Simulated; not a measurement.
**Fe: the effect of functional**

Crystal: Fe.

```
CELL_PARAMETERS angstrom
0.00000 1.92871 1.95192
1.48838 0.00000 1.95192
1.48838 1.92871 0.00000
ATOMIC_POSITIONS crystal
Fe 0.00000 0.00000 0.00000
```

The cell isn't the ideal one: volume scaled by 0.98.

Alike in all runs:

| Item | Value |
| --- | --- |
| Program | unnamed code |
| Task | single point |
| Potentials or basis | all-electron LAPW, scalar-relativistic |
| Cutoff | 321 eV (chosen from the basis error) |
| Basis error allowed | 0.001 eV/atom |
| k mesh | 13 × 13 × 13 |
| Occupations | fermi-dirac, width 0.05 eV |
| Spin | collinear spin, ferromagnetic start |
| Starting moments | [3.0] μB |

```csv
functional,pressure (GPa),moment (μB)
LDA,-15.7,2.10
PBEsol,?,?
r2SCAN,11.0,2.62
```

Q: What does the run with functional PBEsol give?

A: Pressure -7.1 GPa; moment 2.13 μB.

Wall time of the runs: LDA single point, 24 s; PBEsol single point, 27 s; r2SCAN single point, 37 s. They ran on 2 threads of Arm Neoverse V2. The times give a sense of scale, and aren't a controlled comparison. The hosts were shared, and the program was a development build.
